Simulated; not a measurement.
This script makes an equation of state with a fit of SnP, space group Fm-3m with the program, Python API.

Script `snp_eos.py`:
```python
'''Energy against volume for SnP, with a fit.'''

import dft as az
import numpy as np
from pymatgen.analysis.eos import EOS

VECTORS = np.array([
    [0.0, 2.77933635, 2.77933635],
    [2.77933635, 0.0, 2.77933635],
    [2.77933635, 2.77933635, 0.0],
])
SITES = [
    ('Sn', [0.5, 0.5, 0.5]),
    ('P', [0.0, 0.0, 0.0]),
]


def crystal_on(cell):
    crystal = az.Crystal(lattice=az.Lattice.of(cell))
    for symbol, position in SITES:
        crystal = crystal.atom(symbol, position)
    return crystal


def main() -> None:
    # scale the volume, keep shape and fractions
    volumes, energies = [], []
    for scale in np.linspace(0.94, 1.06, 7):
        cell = VECTORS * scale ** (1 / 3)
        setup = (
            crystal_on(cell).calculation()
            .basis(510)
            .occupations('Fermi-Dirac', width=0.15)
            .functional(az.Functional.PBESOL, dispersion='D4')
            .kpoints(9, 9, 9)
        )
        r = setup.run(threads=1).report
        volumes.append(abs(np.linalg.det(cell)) / len(SITES))
        energies.append(r['free_energy_ev'] / len(SITES))
        print(f'V = {volumes[-1]:8.4f} A^3/atom  F = {energies[-1]:.5f} eV/atom')

    for form in ['murnaghan', 'pourier_tarantola']:
        fit = EOS(eos_name=form).fit(volumes, energies)
        print(f'{form:18s} V0 {fit.v0:8.4f} A^3/atom  B0 {fit.b0_GPa:7.1f} GPa  B1 {fit.b1:5.2f}')


if __name__ == '__main__':
    main()
```

From its runs, with one value withheld:

| V (Å³/atom) | F less the lowest row shown (meV/atom) |
| --- | --- |
| 20.181 | 0.00 |
| 20.611 | ? |
| 21.040 | 1.82 |
| 21.470 | 9.35 |
| 21.899 | 20.65 |
| 22.328 | 35.32 |
| 22.758 | 52.98 |

What is the missing energy at 20.611 Å³ an atom?

A third-order Birch-Murnaghan fit, E = E0 + (9 V0 B0 / 16) [(t - 1)³ B' + (t - 1)² (6 - 4t)] with t = (V0/V)^(2/3), through the 6 rows shown gives V0 = 20.521 Å³, B0 = 86.8 GPa, B' = 4.53 and E0 = -1.57 meV. At V = 20.611 Å³, t = 0.99710, and the fit interpolates to -1.47 meV. The run gave -1.47 meV, a miss of 0.00 meV.

Reading the output:
- Dispersion corrections can be off by several per cent in the lattices of metals, and by several GPa in the pressure at a fixed cell.
- The mesh is modest for a metal, so energies can be off by several to tens of meV an atom and pressures by half a GPa or more; differences at equal mesh fare better.
- The structure comes from a database of computed cells and needn't be a stable or known phase.
- Hardware and time: 10 s on 1 thread of Arm Neoverse V2 (shared host), peak memory 0.47 GiB.
